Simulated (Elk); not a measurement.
**MnSe: computed DOS**

```
Mn Se
1.0
     0.00000    2.73429    2.73429
     2.73429    0.00000    2.73429
     2.73429    2.73429    0.00000
Mn Se
1 1
Direct
  0.00000 0.00000 0.00000
  0.50000 0.50000 0.50000
```

Structure from Materials Project entry mp-972 (possibly hypothetical), not relaxed further.

Runs of this kind can end on a higher state of the open shell or of the magnetic order, so this needn't be the ground state of the method.

These are results of DFT, PBE, all-electron APW+lo, Dirac cores, scalar-relativistic bands in Elk 11.2.3 with local patches, not measurements.

Settings: a Γ-centred 10×10×10 k mesh, Fermi–Dirac smearing of 0.0544 eV, R·Kmax = 8 on the mean sphere radius, lmax = 10, spin-polarised from start moments Mn1 up, ending with a cell moment of 4.75 μB; no run of a second program bears this one out, and levels, gaps and moments can depend on Elk's basis and start.

States per eV and cell, averaged over 0.4 eV, from -6.7 to 5.9 eV, with energies (bin centres) from the Fermi level; empty bins are left out. The partial columns, the largest 5 alone, are parts inside the muffin-tin spheres by angular momentum, or the part between the spheres (interstitial), summed over atoms of an element and both spins.

| E (eV) | spin-up | spin-down | Mn d | interstitial | Se p | Mn s | Mn p |
| --- | --- | --- | --- | --- | --- | --- | --- |
| -6.6 | 0.09 | 0.00 | 0.01 | 0.04 | 0.03 | 0.01 | 0.00 |
| -6.2 | 0.38 | 0.00 | 0.04 | 0.17 | 0.12 | 0.04 | 0.00 |
| -5.8 | 0.90 | 0.13 | 0.12 | 0.45 | 0.35 | 0.08 | 0.02 |
| -5.4 | 0.81 | 0.51 | 0.13 | 0.57 | 0.47 | 0.09 | 0.03 |
| -5.0 | 0.54 | 1.04 | 0.18 | 0.66 | 0.58 | 0.08 | 0.05 |
| -4.7 | 1.88 | 0.53 | 0.86 | 0.73 | 0.70 | 0.04 | 0.05 |
| -4.3 | 1.99 | 0.39 | 1.08 | 0.61 | 0.62 | 0.02 | 0.04 |
| -3.9 | 0.95 | 0.63 | 0.62 | 0.44 | 0.45 | 0.01 | 0.04 |
| -3.5 | 1.35 | 0.83 | 1.21 | 0.46 | 0.45 | 0.01 | 0.03 |
| -3.1 | 3.69 | 1.61 | 3.48 | 0.82 | 0.88 | 0.03 | 0.05 |
| -2.7 | 2.61 | 1.34 | 2.33 | 0.66 | 0.82 | 0.06 | 0.04 |
| -2.3 | 1.19 | 0.50 | 0.85 | 0.31 | 0.42 | 0.03 | 0.03 |
| -2.0 | 0.89 | 0.21 | 0.50 | 0.22 | 0.32 | 0.02 | 0.03 |
| -1.6 | 0.89 | 0.07 | 0.38 | 0.19 | 0.32 | 0.01 | 0.03 |
| -1.2 | 0.78 | 0.01 | 0.30 | 0.16 | 0.28 | 0.01 | 0.03 |
| -0.8 | 0.64 | 0.00 | 0.24 | 0.13 | 0.24 | 0.01 | 0.02 |
| -0.4 | 0.60 | 0.11 | 0.29 | 0.14 | 0.24 | 0.00 | 0.01 |
| 0.0 | 0.45 | 0.42 | 0.46 | 0.18 | 0.20 | 0.00 | 0.01 |
| 0.4 | 0.11 | 1.24 | 1.00 | 0.23 | 0.07 | 0.01 | 0.00 |
| 0.7 | 0.03 | 2.91 | 2.40 | 0.38 | 0.05 | 0.04 | 0.01 |
| 1.1 | 0.07 | 4.07 | 3.46 | 0.42 | 0.10 | 0.07 | 0.01 |
| 1.5 | 0.10 | 2.16 | 1.78 | 0.24 | 0.11 | 0.05 | 0.02 |
| 1.9 | 0.14 | 1.03 | 0.76 | 0.17 | 0.11 | 0.05 | 0.02 |
| 2.3 | 0.19 | 0.74 | 0.51 | 0.17 | 0.12 | 0.06 | 0.02 |
| 2.7 | 0.27 | 0.39 | 0.24 | 0.18 | 0.09 | 0.08 | 0.03 |
| 3.1 | 0.53 | 0.14 | 0.04 | 0.30 | 0.08 | 0.12 | 0.05 |
| 3.4 | 0.79 | 0.18 | 0.05 | 0.45 | 0.12 | 0.15 | 0.08 |
| 3.8 | 0.42 | 0.33 | 0.05 | 0.35 | 0.08 | 0.10 | 0.07 |
| 4.2 | 0.10 | 0.62 | 0.06 | 0.34 | 0.07 | 0.08 | 0.07 |
| 4.6 | 0.26 | 0.79 | 0.09 | 0.50 | 0.12 | 0.11 | 0.10 |
| 5.0 | 0.54 | 0.38 | 0.06 | 0.45 | 0.11 | 0.08 | 0.10 |
| 5.4 | 0.85 | 0.09 | 0.06 | 0.51 | 0.10 | 0.04 | 0.10 |
| 5.8 | 0.82 | 0.39 | 0.08 | 0.64 | 0.13 | 0.06 | 0.14 |

Q: Which of the resolved shells contributes most within 0.3 eV of the Fermi level?

A: Mn d, with 59 % of all states there; Se p follows with 18 %.

Q: Where is the centre of the filled Mn d states between -15 eV and the top of the filled states?

A: -3.11 eV from the Fermi level.

Run time: the Elk run behind this (2 atoms in its input) took 3.3 min of wall time on one thread (processor not recorded).
